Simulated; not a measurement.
**Calculated In-113 nuclear quadrupole resonance for ZnIn2S4**

Cell: a Materials Project structure (computed, not necessarily an observed phase).

Space group P-3m1 (No. 164); a = 3.9236, c = 26.6088 Å, γ = 120.00°.

| site | Wyckoff | site symmetry | x | y | z |
| --- | --- | --- | --- | --- | --- |
| Zn | 2d | 3m. | 0.3333 | 0.6667 | 0.5784 |
| In3 | 2d | 3m. | 0.3333 | 0.6667 | 0.1061 |
| In5 | 2c | 3m. | 0.0000 | 0.0000 | 0.7424 |
| S7 | 2d | 3m. | 0.6667 | 0.3333 | 0.5718 |
| S8 | 2d | 3m. | 0.3333 | 0.6667 | 0.1967 |
| S9 | 2d | 3m. | 0.6667 | 0.3333 | 0.0633 |
| S12 | 2d | 3m. | 0.6667 | 0.3333 | 0.3031 |

One atom of each set is listed.

All values are calculated (DFT, r2SCAN, plane waves and PAW, scalar-relativistic, 500 eV cutoff, Γ-centred 10×10×2 k-points, Fermi–Dirac smearing 0.05 eV), not measured.

In-113: I = 9/2, Q = 761.0 mb (year-2017 value). Static lattice, zero field.

Question: At which frequencies do the In-113 NQR lines lie?

Answer: For I = 9/2 and η = 0 the lines are |C_Q|/24 times 1, 2, 3 and 4; η shifts the lowest up most.

| site | atoms | V_zz (10²¹ V/m²) | C_Q (MHz) | η | line frequencies (MHz) |
| --- | --- | --- | --- | --- | --- |
| In3 | 2 | -9.76 | -180 | 0.00 | 7.49, 15.0, 22.5, 29.9 |
| In5 | 2 | 7.82 | 144 | 0.00 | 6.00, 12.0, 18.0, 24.0 |

Question: And for 115In (I = 9/2, Q = 772.0 mb) on In3?

Answer: C_Q scales with Q to -182 MHz, with lines at 7.59, 15.2, 22.8, 30.4 MHz.

An axis of threefold or higher order runs through In3 and In5, so V_zz lies along it and η is zero.

The run finds no gap above 0.1 eV (a metal, or nearly one), so the gradients can move by 10 % or more with the k-mesh. Without spin–orbit coupling (the program notes it for In) the gradients can shift by some per cent, and by up to a factor of two, as the program warns. Semilocal functionals make gaps too small and can close them, so the real compound need not be a metal.

Hardware: 1 thread of Arm Neoverse V2 (aarch64; 8 cores open to the job, memory cap 2.5 GiB, no GPU), a shared host with a load of 0.9 a core. Wall time 2.4 min, CPU time 2.4 min, peak memory 1.6 GiB.
